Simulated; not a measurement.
**NbRu3 under changes of volume**

One of the cells (14.661 Å³/atom); the others are scaled copies at fixed shape and fractional positions:

```xyz
4
Lattice="3.8851 0.0000 0.0000 0.0000 3.8851 0.0000 0.0000 0.0000 3.8851" Properties=species:S:1:pos:R:3 pbc="T T T"
Ru    1.9426    0.0000    1.9426
Ru    1.9426    1.9426    0.0000
Ru    0.0000    1.9426    1.9426
Nb    0.0000    0.0000    0.0000
```

The cell comes from a database or a generator and needn't be the stable form of this composition.

```yaml
Program: an electronic-structure code
Functional: LDA
Potentials_or_basis: built-in PAW
Cutoff: "420 eV (not typed: the program's choice for these potentials)"
k_mesh: 7 × 7 × 7
Occupations: fermi-dirac, width 0.05 eV
Spin: no spin polarisation
```

```csv
volume (Å³/atom),energy over the lowest point (meV/atom),pressure (GPa)
13.781,3.61,5.4
14.074,0.00,-1.3
14.367,8.02,-7.3
14.661,26.43,-12.7
14.954,54.08,-17.4
15.247,?,?
15.540,133.20,-25.4
```

Task: What does the run at 15.247 Å³/atom give?

Result: Energy over the lowest point 89.98 meV/atom; pressure -21.7 GPa.

Worked out: A Birch-Murnaghan fit of order 3 (a polynomial in V^(-2/3)) to the other rows has its minimum at 14.01 Å³/atom with B0 = V·E''(V) = 310 GPa and B' = 4.4. It gives 89.96 meV/atom at 15.247 Å³/atom, against the run's 89.98, and -dE/dV = -21.7 GPa, against -21.7.

Energies are extrapolated to zero smearing.

Caveats: the PAW data sets come from PBE, with cores solved anew for the run's functional, which leaves a small shift of forces and pressure.

Run times: 7 timed runs behind this (LDA single point; inputs of 4 atoms) took 1.3 to 1.8 s of wall time each (median 1.3 s), on 2 threads of Arm Neoverse V1. Launch command: `dft run input.yaml --threads 2 --pin off --max-ram 5632MiB --backend cpu --events-out ev --progress --plain --runs-dir out`. The hosts were shared, and the program was a development build.
